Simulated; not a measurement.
# MgPd: what symmetry allows forces and stress to be

```
Mg Pd
1.0
     3.02649   -0.01204   -0.00414
    -0.01204    3.02649   -0.00414
    -0.00414   -0.00414    3.12129
Mg Pd
1 1
Direct
  0.01029 0.01029 0.01219
  0.48971 0.48971 0.48781
```

These are results of DFT PBEsol, scalar-relativistic, plane waves, PAW, not measurements.

Plane waves to 420 eV, a k mesh through Γ of 12×12×12 on the computed 2-atom cell and Gaussian smearing (0.10 eV); no spin polarisation.

This distorted cell has space group Cm, with 2 operations.

Problem. Without a calculation: in which directions can each atom feel a force?

Solution. A force must be left unchanged by every operation that keeps its atom in place, so it lies in the space that those operations leave fixed. Atoms that the group maps onto each other feel forces of one size.
```tsv
atom	site symmetry	operations at the site	equivalent to atom	allowed force (Cartesian)
Mg1	m	2	1	in the plane normal to (0.71, -0.71, 0.00)
Pd2	m	2	2	in the plane normal to (0.71, -0.71, 0.00)
```

That leaves 4 independent force components of 6, tied by 2 conditions that the forces sum to zero, so 2 remain. A relaxation in this cell that keeps the symmetry moves the atoms in these directions alone.

Problem. And the stress tensor?

Solution. It must be invariant under the point group, which leaves 4 independent components: xx = yy, yz = xz.

Problem. Do the computed values obey this?

Solution. Yes. Forces (eV/Å):
```
Mg1 -0.391 -0.391 -0.490
Pd2  0.391  0.391  0.490
```

Stress (GPa, compression positive, xx yy zz yz xz xy): 11.15 11.15 10.41 0.76 0.76 0.91. The program imposes the same operations on density, forces and stress, so this confirms the analysis and is no independent test of the calculation.

Cost: the PBEsol single point behind this (2 atoms in its input) needed 19 s of wall time on one thread (processor not recorded). The program was a development build.
